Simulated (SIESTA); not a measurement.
## CuPd (Skaergaardite): relaxation of cell and atoms with PBEsol

Crystal: CuPd (Skaergaardite).

```
Pd Cu
1.0
     2.98800    0.00000    0.00000
     0.00000    2.98800    0.00000
     0.00000    0.00000    2.98800
Pd Cu
1 1
Direct
  0.50000 0.50000 0.50000
  0.00000 0.00000 0.00000
```

* Program: SIESTA 5.4.2
* Task: relaxation of cell and atoms
* Functional: PBEsol
* Potentials or basis: PseudoDojo 0.4 standard (PBEsol files)
* Basis: DZP (energy shift 0.003 Ry; two zetas on semicore shells)
* Grid cutoff: 1200 Ry
* Energy shift: 0.003 Ry
* k mesh: 7 × 7 × 7
* Occupations: fermi-dirac, width 0.05 eV
* Spin: no spin polarisation
* optimiser: Broyden
* force tolerance: 0.01 eV/Å
* stress tolerance (GPa): 0.05

* Relaxed volume: 13.06 Å³/atom
* Relaxed cell: a = 2.967 Å, b = 2.967 Å, c = 2.967 Å, α = 90.00°, β = 90.00°, γ = 90.00°
* Space group after relaxing (to 0.05 Å): Pm-3m (No. 221)
* Energy gained by relaxing: 3.0 meV/atom
* Ionic steps: 4
* Pressure after relaxing: 0.0 GPa
* Band gap on the k mesh: none (metal or under the smearing width)

Step by step:
```tsv
step	energy change (eV)	largest force (eV/Å)	pressure (GPa)	volume (Å³)
1	0.0000	0.0000	-3.41	26.68
2	-0.0008	0.0000	-3.20	26.64
3	-0.0059	0.0000	0.09	26.10
4	-0.0060	0.0000	-0.03	26.11
```

Final structure:
```
Pd Cu
1.0
     2.96681    0.00000    0.00000
     0.00000    2.96681    0.00000
     0.00000    0.00000    2.96681
Pd Cu
1 1
Direct
  0.50000 0.50000 0.50000
  0.00000 0.00000 0.00000
```

Run time: 4.9 min on 1 thread of Arm Neoverse V2, with other jobs on the host, peak memory 0.42 GiB.

Caveat: short orbitals over semicore shells can move pressures by several GPa; the basis of atomic orbitals isn't converged, which shifts pressures, moduli and gaps.
